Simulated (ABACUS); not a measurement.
# SnSeS (P3m1) in ABACUS: reference runs

How does SnSeS come out in PBEsol? The cell is run as given and disturbed.

All numbers are computed with ABACUS 3.10.1; they aren't measurements. Logs are shortened: lines on timing, memory, paths and dates and some standing lists are left out, and cuts for length are marked.

## (1) The crystal as given

Symmetry: P3m1, No. 156, trigonal system. Conventional cell: a = 3.760 Å, b = 3.760 Å, c = 6.364 Å, α = 90.00°, β = 90.00°, γ = 120.00°. Around Sn (site symmetry 3m) lie 3 S at 2.61 Å and 3 Se at 2.69 Å. Se (site symmetry 3m) has 3 Sn at 2.69 Å as nearest neighbours. Around S (site symmetry 3m) lie 3 Sn at 2.61 Å.

The cell comes from a database or a generator and needn't be the stable form of this composition.

## (2) Single point, PBEsol

INPUT

```
INPUT_PARAMETERS
suffix              SnSeS
calculation         scf
basis_type          pw
pseudo_dir          ./
symmetry            1
dft_functional      pbesol
ecutwfc             87
pseudo_rcut         7
nspin               1
nbands              22
ks_solver           dav
smearing_method     fd
smearing_sigma      0.00367493
scf_thr             1e-08
scf_nmax            100
mixing_type         broyden
mixing_beta         0.7
cal_force           1
cal_stress          1
out_chg             1
out_pot             2
out_elf             1
```

STRU

```
ATOMIC_SPECIES
Sn 118.7100 Sn.upf
Se 78.9710 Se.upf
S 32.0600 S.upf

LATTICE_CONSTANT
1.8897261246

LATTICE_VECTORS
3.7602027100 0.0000000000 0.0000000000
-1.8801013550 3.2564310702 0.0000000000
0.0000000000 0.0000000000 6.3640250100

ATOMIC_POSITIONS
Direct

Sn
0.0
1
0.3333333333 0.6666666667 0.0076460600 1 1 1

Se
0.0
1
0.0000000000 0.0000000000 0.7577104000 1 1 1

S
0.0
1
0.6666666667 0.3333333333 0.2346445400 1 1 1
```

KPT

```
K_POINTS
0
Gamma
8 8 4 0 0 0
```

Potentials or basis: PseudoDojo NC SR 0.4.1 PBEsol standard, plane waves.

Command:

```sh
> OMP_NUM_THREADS=1 mpirun -np 4 abacus > log
```

running log:

```text
ABACUS v3.10.1

               Atomic-orbital Based Ab-initio Computation at UStc

 ------------------------------------------------------------------------------------

 READING GENERAL INFORMATION
                           global_out_dir = OUT.SnSeS/
                           global_in_card = INPUT
                               pseudo_dir = ./
                              orbital_dir =
                                    DSIZE = 4
                                    GSIZE = 1

 READING UNITCELL INFORMATION
                                    ntype = 3
                  lattice constant (Bohr) = 1.88973
              lattice constant (Angstrom) = 1

 READING ATOM TYPE 1
                               atom label = Sn
                      L=0, number of zeta = 1
                      L=1, number of zeta = 1
                      L=2, number of zeta = 1
             number of atom for this type = 1

 READING ATOM TYPE 2
                               atom label = Se
                      L=0, number of zeta = 1
                      L=1, number of zeta = 1
                      L=2, number of zeta = 1
             number of atom for this type = 1

 READING ATOM TYPE 3
                               atom label = S
                      L=0, number of zeta = 1
                      L=1, number of zeta = 1
                      L=2, number of zeta = 1
             number of atom for this type = 1

                        TOTAL ATOM NUMBER = 3
DIRECT COORDINATES
    atom                   x                   y                   z     mag                  vx                  vy                  vz
taud_Sn1            0.3333333333        0.6666666667        0.0076460600  0.0000        0.0000000000        0.0000000000        0.0000000000
taud_Se1            0.0000000000        0.0000000000        0.7577104000  0.0000        0.0000000000        0.0000000000        0.0000000000
taud_S1            0.6666666667        0.3333333333        0.2346445400  0.0000        0.0000000000        0.0000000000        0.0000000000

                          Volume (Bohr^3) = 525.874
                             Volume (A^3) = 77.9264

 Lattice vectors: (Cartesian coordinate: in unit of a_0)
              +3.7602                  +0                  +0
              -1.8801            +3.25643                  +0
                   +0                  +0            +6.36403
 Reciprocal vectors: (Cartesian coordinate: in unit of 2 pi/a_0)
            +0.265943           +0.153542                  -0
                   -0           +0.307085                  -0
                   +0                  -0           +0.157133
 The esolver type has been set to : ksdft_pw

                PAO radial cut off (Bohr) = 7

 Read in pseudopotential file is Sn.upf
                     pseudopotential type = NC
          exchange-correlation functional = PBESOL
                 nonlocal core correction = 1
                        valence electrons = 14
                                     lmax = 2
                           number of zeta = 3
[... 7 lines left out ...]
                PAO radial cut off (Bohr) = 7

 Read in pseudopotential file is Se.upf
                     pseudopotential type = NC
          exchange-correlation functional = PBESOL
                 nonlocal core correction = 1
                        valence electrons = 16
                                     lmax = 2
                           number of zeta = 3
[... 7 lines left out ...]
                PAO radial cut off (Bohr) = 7

 Read in pseudopotential file is S.upf
                     pseudopotential type = NC
          exchange-correlation functional = PBESOL
                 nonlocal core correction = 1
                        valence electrons = 6
                                     lmax = 2
                           number of zeta = 2
                     number of projectors = 6
                           L of projector = 0
                           L of projector = 0
                           L of projector = 1
                           L of projector = 1
                           L of projector = 2
                           L of projector = 2
     initial pseudo atomic orbital number = 22

 SETUP THE ELECTRONS NUMBER
            electron number of element Sn = 14
      total electron number of element Sn = 14
            electron number of element Se = 16
      total electron number of element Se = 16
             electron number of element S = 6
       total electron number of element S = 6
            AUTOSET number of electrons:  = 36
                           occupied bands = 18
                                   NBANDS = 22
                                   NLOCAL = 27

%%%%%%%%%%%%%%%%%%%%%%%%%%%%%%%%%%%%%%%%%%%%%%%%%%%%%%%%%%%%%%%%%%%%%%%%%%%%%%%%%%%%%%%%%%%%%%%%%%%%%%%%%%
 Warning: the number of valence electrons in pseudopotential > 4 for Sn: [Kr] 4d10 5s2 5p2
 Warning: the number of valence electrons in pseudopotential > 6 for Se: [Ar] 3d10 4s2 4p4
 Pseudopotentials with additional electrons can yield (more) accurate outcomes, but may be less efficient.
 If you're confident that your chosen pseudopotential is appropriate, you can safely ignore this warning.
%%%%%%%%%%%%%%%%%%%%%%%%%%%%%%%%%%%%%%%%%%%%%%%%%%%%%%%%%%%%%%%%%%%%%%%%%%%%%%%%%%%%%%%%%%%%%%%%%%%%%%%%%%

 SETUP THE PLANE WAVE BASIS
 energy cutoff for charge/potential (unit:Ry) = 348
[... 96 lines left out ...]
       3 -0.25000000  0.25000000  0.00000000  0.0234       2
       4 -0.37500000  0.37500000  0.00000000  0.0234       3
       5  0.50000000  0.50000000  0.00000000  0.0117       4
       6 -0.12500000  0.25000000  0.00000000  0.0234       9
[... 22 lines left out ...]
      29 -0.37500000  0.37500000  0.50000000  0.0234     131
      30  0.50000000  0.50000000  0.50000000  0.0117     132
[... 5 further k points ...]

                               nkstot now = 35
[... K-POINTS DIRECT COORDINATES: 35 rows ...]

           k-point number in this process = 35
       minimum distributed K point number = 35
[... stars of the k points ...]

[... K-POINTS CARTESIAN COORDINATES: 35 rows ...]

[... K-POINTS DIRECT COORDINATES: 35 rows ...]

 SETUP PLANE WAVES FOR WAVE FUNCTIONS
     energy cutoff for wavefunc (unit:Ry) = 87
              fft grid for wave functions = [ 45, 45, 72 ]
                    number of plane waves = 9609
                         number of sticks = 367

 PARALLEL PW FOR WAVE FUNCTIONS
     PROC   COLUMNS(POT)             PW
        1             92           2402
        2             92           2404
        3             91           2401
        4             92           2402
 --------------- sum -------------------
        4            367           9609

 SETUP NONLOCAL PSEUDOPOTENTIALS IN PLANE WAVE BASIS
 Sn non-local projectors:
 projector 1 L=0
 projector 2 L=0
 projector 3 L=1
 projector 4 L=1
 projector 5 L=2
 projector 6 L=2
 Se non-local projectors:
 projector 1 L=0
 projector 2 L=0
 projector 3 L=1
 projector 4 L=1
 projector 5 L=2
 projector 6 L=2
 S non-local projectors:
 projector 1 L=0
 projector 2 L=0
 projector 3 L=1
 projector 4 L=1
 projector 5 L=2
 projector 6 L=2
      TOTAL NUMBER OF NONLOCAL PROJECTORS = 54

 Init Non-Local PseudoPotential table :
 Init Non-Local-Pseudopotential done.

                                     npwx = 1815

 Make real space PAO into reciprocal space.
       max mesh points in Pseudopotential = 701
     dq(describe PAO in reciprocal space) = 0.01
                                    max q = 1124

 number of pseudo atomic orbitals for Sn is 3
WARNING: norm of atomic wavefunction # 2 of atomic type Sn is 0.999796, renormalized
WARNING: norm of atomic wavefunction # 3 of atomic type Sn is 0.992683, renormalized

 number of pseudo atomic orbitals for Se is 3
WARNING: norm of atomic wavefunction # 2 of atomic type Se is 0.999994, renormalized
WARNING: norm of atomic wavefunction # 3 of atomic type Se is 0.999458, renormalized

 number of pseudo atomic orbitals for S is 2
WARNING: norm of atomic wavefunction # 1 of atomic type S is 0.999996, renormalized
WARNING: norm of atomic wavefunction # 2 of atomic type S is 0.999702, renormalized

 -------------------------------------------
 SELF-CONSISTENT
 -------------------------------------------
                                 init_chg = atomic

 PW ALGORITHM --------------- ION=   1  ELEC=   1--------------------------------
 Notice: Threshold on eigenvalues was too large.
 hsover_error=0.36 > DRHO=0.115112
 Origin diag ethr = 0.01
 New diag ethr = 0.000319757

 Density error is 0.11466056232
                          Error Threshold = 0.000319756693522
----------------------------------------------------------
     Energy           Rydberg                 eV
----------------------------------------------------------
 E_KohnSham     -421.5595360626      -5735.6117366885
 E_Harris       -422.9586653049      -5754.6478666211
 E_Fermi        0.5104340397         6.9448113925
----------------------------------------------------------
[... 75 lines left out ...]
 Density error is 1.13202699955e-09
                          Error Threshold = 3.4771904011e-11
----------------------------------------------------------
     Energy           Rydberg                 eV
----------------------------------------------------------
 E_KohnSham     -421.5917878230      -5736.0505444004
 E_KS(sigma->0) -421.5917874642      -5736.0505395175
 E_Harris       -421.5917320709      -5736.0497858536
 E_band         -38.1096292824       -518.5081069081
 E_one_elec     -260.0005689794      -3537.4892213618
 E_Hartree      143.4635038951       1951.9211080180
 E_xc           -97.9103397180       -1332.1385132800
 E_Ewald        -207.1443823030      -2818.3439080109
 E_entropy(-TS) -0.0000007178        -0.0000097657
 E_descf        0.0000000000         0.0000000000
 E_exx          0.0000000000         0.0000000000
 E_Fermi        0.5230046452         7.1158432552
----------------------------------------------------------

 charge density convergence is achieved
 final etot is -5736.0505444 eV
 EFERMI = 7.1158432552 eV
The vacuum level is 12.492357969 eV

 STATE ENERGY(eV) AND OCCUPATIONS    NSPIN == 1
 1/35 kpoint (Cartesian) = 0.0000 0.0000 0.0000 (1797 pws)
       1       -40.0248     0.00781250
       2       -40.0248     0.00781250
       3       -39.9891     0.00781250
       4       -39.9891     0.00781250
       5       -39.9765     0.00781250
       6       -14.4309     0.00781250
[... 134 lines left out ...]
      21        11.4042    2.64798e-39
      22        12.3421    1.89041e-47

[... levels at 29 further k points ...]

------------------------------------------------------------------------------------------
 TOTAL-FORCE (eV/Angstrom)
------------------------------------------------------------------------------------------
                       Sn1         0.0000000000         0.0000000000        -0.0067100458
                       Se1         0.0000000000         0.0000000000        -0.0753941087
                        S1         0.0000000000         0.0000000000         0.0821041545
------------------------------------------------------------------------------------------

----------------------------------------------------------------
 TOTAL-STRESS (KBAR)
----------------------------------------------------------------
        -7.8023064849         0.0000000000        -0.0000000000
         0.0000000000        -7.8023064851        -0.0000000000
         0.0000000000        -0.0000000000         0.4066142813
----------------------------------------------------------------
 TOTAL-PRESSURE: -5.066000 KBAR

 --------------------------------------------
 !FINAL_ETOT_IS -5736.0505444003729281 eV
 --------------------------------------------
```

It took 24 s on 4 MPI ranks of Intel Xeon Platinum 8488C (Sapphire Rapids), shared host; peak memory 0.4 GiB.

What came out:

```yaml
Free_energy: -5736.0505 eV
Pressure: -0.5 GPa
Largest_force: 0.082 eV/Å
Band_gap_on_the_k_mesh: 0.92 eV, indirect (least direct gap 1.30 eV)
```

Forces on the atoms (eV/Å):
```
Sn   0.000  0.000 -0.007
Se   0.000  0.000 -0.075
S    0.000  0.000  0.082
```

Caveat: spin-orbit coupling is left out, which moves the levels of the heavy elements; this functional lacks dispersion, which binds the layers, so the pressure and a relaxed spacing across them are unreliable.

## (3) Single point, PBEsol (atoms moved at random, drawn with an rms of 0.05 Å)

Changes to INPUT since step 2:

```diff
@@ -20,4 +20,2 @@
 cal_stress          1
-out_chg             1
-out_pot             2
-out_elf             1
+kpar                4
```

STRU

```
ATOMIC_SPECIES
Sn 118.7100 Sn.upf
Se 78.9710 Se.upf
S 32.0600 S.upf

LATTICE_CONSTANT
1.8897261246

LATTICE_VECTORS
3.7602027100 0.0000000000 0.0000000000
-1.8801013550 3.2564310702 0.0000000000
0.0000000000 0.0000000000 6.3640250100

ATOMIC_POSITIONS
Direct

Sn
0.0
1
0.3249220000 0.6488380000 0.0049950000 1 1 1

Se
0.0
1
0.0025770000 0.0064150000 0.7580380000 1 1 1

S
0.0
1
0.6596950000 0.3278400000 0.2348170000 1 1 1
```

KPT is that of step 2.

Potentials or basis: PseudoDojo NC SR 0.4.1 PBEsol standard, plane waves.

Command:

```sh
> OMP_NUM_THREADS=1 mpirun -np 4 abacus > log
```

Run time: 79 s. Hardware: 4 MPI ranks of Intel Xeon Platinum 8488C (Sapphire Rapids), shared host; peak memory 0.92 GiB.

The run converged. Its results:

```
Free energy            : -5736.0340 eV
Pressure               : -0.3 GPa
Largest force          : 0.502 eV/Å
Band gap on the k mesh : 0.86 eV, indirect (least direct gap 1.28 eV)
```

Forces on the atoms (eV/Å):
```
Sn  -0.061  0.381  0.322
Se   0.001 -0.310 -0.275
S    0.060 -0.070 -0.047
```

Stress tensor (GPa, compression positive):
```
-0.92  0.00  0.16
 0.00 -0.39  0.74
 0.16  0.74  0.28
```

Levels at points of the mesh, in eV from the valence-band top:
```
           k point  band 14  band 15  band 16  band 17  band 18  band 19  band 20  band 21  band 22
(0.00, 0.00, 0.00)    -0.94    -0.84    -0.35    -0.22    -0.04     1.24     3.16     4.75     4.90
(0.50, 0.00, 0.00)    -4.46    -2.62    -2.55    -1.04    -0.38     1.13     3.98     5.60     5.85
(0.00, 0.50, 0.00)    -4.44    -2.70    -2.55    -0.93    -0.35     1.11     3.98     5.57     5.74
(0.50, 0.50, 0.00)    -4.45    -2.65    -2.53    -1.01    -0.38     1.13     3.98     5.59     5.82
(0.00, 0.00, 0.50)    -1.81    -0.95    -0.86    -0.18     0.00     2.29     3.16     4.60     4.74
(0.50, 0.00, 0.50)    -4.73    -2.47    -2.02    -0.76    -0.59     0.86     4.25     5.05     5.82
(0.00, 0.50, 0.50)    -4.70    -2.46    -2.09    -0.78    -0.56     0.94     4.35     5.10     5.84
(0.50, 0.50, 0.50)    -4.72    -2.46    -2.04    -0.77    -0.58     0.89     4.28     5.07     5.83
```

Caveat: spin-orbit coupling is left out, which moves the levels of the heavy elements. A k mesh can miss the band edges.
